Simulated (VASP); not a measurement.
Crystal: CrSBr.

```
Br Cr S
1.0
     3.54046    0.00000    0.00000
     0.00000    4.75547    0.00000
     0.00000    0.00000    8.39404
Br Cr S
2 2 2
Direct
  0.50000 0.50000 0.33404
  0.00000 0.00000 0.66596
  0.00000 0.50000 0.12126
  0.50000 0.00000 0.87874
  0.00000 0.00000 0.07050
  0.50000 0.50000 0.92950
```

The cell is a database's computed one.

Base run:

| Item | Value |
| --- | --- |
| Program | VASP 6.6.1 |
| Functional | PBE |
| Potentials or basis | VASP PAW PBE potentials, release 64 (Br, Cr_pv, S) |
| Cutoff | 520 eV |
| k mesh | 6 × 5 × 3 |
| Occupations | fermi-dirac, width 0.05 eV |
| Spin | collinear spin, ferromagnetic start |
| Starting moments | [0.0, 0.0, 3.0, 3.0, 0.0, 0.0] μB |
| Hubbard terms | Cr d U = 2 eV |

Its results: band gap on the k mesh 0.84 eV, indirect (least direct gap 0.87 eV); pressure 1.9 GPa; net moment 6.00 μB per cell; site moments Br -0.03; Cr +3.05; S -0.16 μB; largest force 0.153 eV/Å.

Question: After a change of settings the same cell gave: band gap on the k mesh 0.89 eV, indirect (least direct gap 0.98 eV); pressure 2.7 GPa; net moment 6.00 μB per cell; site moments Br -0.04; Cr +3.10; S -0.17 μB; largest force 0.228 eV/Å. Which change was it?
A. hubbard terms from Cr d U = 2 eV to Cr d U = 4 eV
B. hubbard terms from Cr d U = 2 eV to none
C. hubbard terms from Cr d U = 2 eV to Cr d U = 3 eV

Answer: C.

Caveats: an odd mesh through Γ misses points on the zone boundary, where band edges often lie; only a ferromagnetic start was run, and an antiferromagnetic order may lie lower in energy.

Wall time of the runs with 6 atoms in the input: PBE+U single point (6 runs), 7.1 to 9.8 min each; PBE single point, 7.8 min. They ran on one MPI rank of AMD EPYC 7571. Launch command: `mpirun -np 1 vasp_std > vasp.out`. The times give a sense of scale, and aren't a controlled comparison. The hosts were shared with other jobs, which can slow a run.
